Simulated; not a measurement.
SnTe:

```
Te Sn
1.0
     0.00000    3.15085    3.15085
     3.15085    0.00000    3.15085
     3.15085    3.15085    0.00000
Te Sn
1 1
Direct
  0.50000 0.50000 0.50000
  0.00000 0.00000 0.00000
```

| Property | Result |
| --- | --- |
| Program | unnamed code |
| Task | relaxation of cell and atoms |
| Functional | RPBE |
| Dispersion | D3(BJ) |
| Potentials or basis | built-in PAW |
| Cutoff | 420 eV (not typed: the program's choice for these potentials) |
| k mesh | 7 × 7 × 7 |
| Occupations | fermi-dirac, width 0.05 eV |
| Spin | no spin polarisation |

At the start: volume 31.28 Å³/atom.

How do energy, volume and symmetry change on relaxing?

It ends after 6 steps and the volume is 25.31 Å³/atom (-19.1 %); space group Fm-3m (No. 225, to 0.05 Å).

The path:
| step | energy change (eV) | largest force (eV/Å) | volume (Å³) |
| --- | --- | --- | --- |
| 1 | 0.0000 | 0.0000 | 62.56 |
| 2 | -0.4308 | 0.0000 | 53.85 |
| 3 | -0.4652 | 0.0000 | 49.01 |
| 4 | -0.4772 | 0.0000 | 50.66 |
| 5 | -0.4772 | 0.0000 | 50.63 |
| 6 | -0.4750 | 0.0000 | 50.63 |

Final structure:
```cif
data_structure
_symmetry_space_group_name_H-M 'P 1'
_symmetry_Int_Tables_number 1
_cell_length_a 4.1523
_cell_length_b 4.1523
_cell_length_c 4.1523
_cell_angle_alpha 60.000
_cell_angle_beta 60.000
_cell_angle_gamma 60.000
_cell_volume 50.63
loop_
_atom_site_label
_atom_site_type_symbol
_atom_site_fract_x
_atom_site_fract_y
_atom_site_fract_z
_atom_site_occupancy
Te1 Te 0.50000 0.50000 0.50000 1
Sn1 Sn 0.00000 0.00000 0.00000 1
```

Caveat: the volume moved by over 15 %; the plane-wave basis is chosen anew once the cell has moved, so the energies of steps on either side of that aren't comparable; the volume moved by -19 % from the deposited cell, more than functionals usually miss; the PAW data sets come from PBE, with cores solved anew for the run's functional, which leaves a small shift of forces and pressure.

Timing: the RPBE+D3(BJ) cell relaxation behind this (2 atoms in its input) needed 3.4 s (wall time) on 2 threads of Arm Neoverse V2, with a peak memory of 0.34 GiB. Command: `dft run input.yaml --threads 2 --pin off --max-ram 5632MiB --backend cpu --events-out ev --progress --plain --runs-dir out`. The host was shared, and the program was a development build.
